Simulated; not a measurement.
GaAsO₄, one structure, two calculations

Cell: a measured structure from the Crystallography Open Database (COD), its atoms then relaxed with PBE in this cell.

Space group P3_121 (No. 152); a = 5.0070, c = 11.3910 Å, γ = 120.00°.

```csv
site,Wyckoff,site symmetry,x,y,z
Ga,3a,.2.,0.4475,0.0000,0.3333
As,3b,.2.,0.4460,0.0000,0.8333
O7,6c,1,0.3929,0.3220,0.3807
O13,6c,1,0.3916,0.2992,0.8696
```

One atom of each set is listed.

First run. Method: Kohn–Sham DFT, PBE, plane waves and PAW, scalar-relativistic, 420 eV cutoff, Γ-centred 5×5×2 k-points, Fermi–Dirac smearing 0.02 eV.

| site | V_zz (10²¹ V/m²) | η |
| --- | --- | --- |
| Ga | -1.86 | 0.61 |
| As | -0.72 | 0.25 |
| O7 | 13.86 | 0.58 |
| O13 | 13.95 | 0.50 |

Second run. The same atoms and settings, except that the functional is r2SCAN and the cutoff is 500 eV.

**Question.** What does the second run give?

**Answer.** 

```csv
site,V_zz,η,change of V_zz
Ga,-1.89,0.57,-0.03
As,-0.86,0.17,-0.14
O7,14.04,0.56,+0.18
O13,14.11,0.48,+0.16
```

The largest change of V_zz is on O7, from 13.86 to 14.04. In per cent, |V_zz| changes by +2 on Ga, +20 on As, +1 on O (all sites that start above 0.5).

For the second run: The largest force is 0.6 eV/Å, so the atoms aren't at the calculated equilibrium and relaxing them would move these values.

Timing: of two timed runs behind this (inputs of 18 atoms), the shorter took 66 s of wall time and the longer 1.9 min, on one thread of Arm Neoverse V2. Launch command: `dft run input.yaml --threads 1 --pin off --max-ram 2560MiB --backend cpu --events-out ev --progress --plain --runs-dir out`. The hosts were shared, and the program was a development build.
